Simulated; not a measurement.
Input and command of a calculation (plane waves; scalar-relativistic PAW potentials unless the input names others):

```yaml
crystal:
  lattice:
    - [4.5673748306, 0.0, 0.0]
    - [-2.2836874153, 3.9554626319, 0.0]
    - [0.0, 0.0, 2.82624427]
  atoms:
    - { symbol: Ti, position: [0.0, 0.0, 0.0796109531] }
    - { symbol: Ti, position: [0.3333333333, 0.6666666667, 0.5] }
    - { symbol: Ti, position: [0.6666666667, 0.3333333333, 0.5] }
basis:
  ecutwfc: "40 Ry/bohr"
kpoints:
  mp_grid: { grid: [9, 9, 14] }
hamiltonian:
  xc: pbe
scf:
  occupations: { method: gaussian, width: 0.1 }
  max_iter: 50
output:
  forces: true
  eigenvalues: true
  stress: true
```

```bash
dft run input.yaml --threads 1 --pin off --max-ram 1331MiB --backend cpu --events-out ev --progress --plain --runs-dir out
```

Task: What will the program do with this input?

Result: The program refuses it, because of a cutoff in the wrong unit (basis.ecutwfc: 420 → "40 Ry/bohr"). With the sound run's settings it is accepted.

Abridged log:
```
Error: YAML parse error: error: line 11 column 12: unknown unit factor `Ry/bohr`
  --> <input>:11:12
   |
 9 |     - { symbol: Ti, position: [0.6666666667, 0.3333333333, 0.5] }
10 | basis:
11 |   ecutwfc: "40 Ry/bohr"
   |            ^ unknown unit factor `Ry/bohr`
12 | kpoints:
13 |   mp_grid: { grid: [9, 9, 14] }
   |
```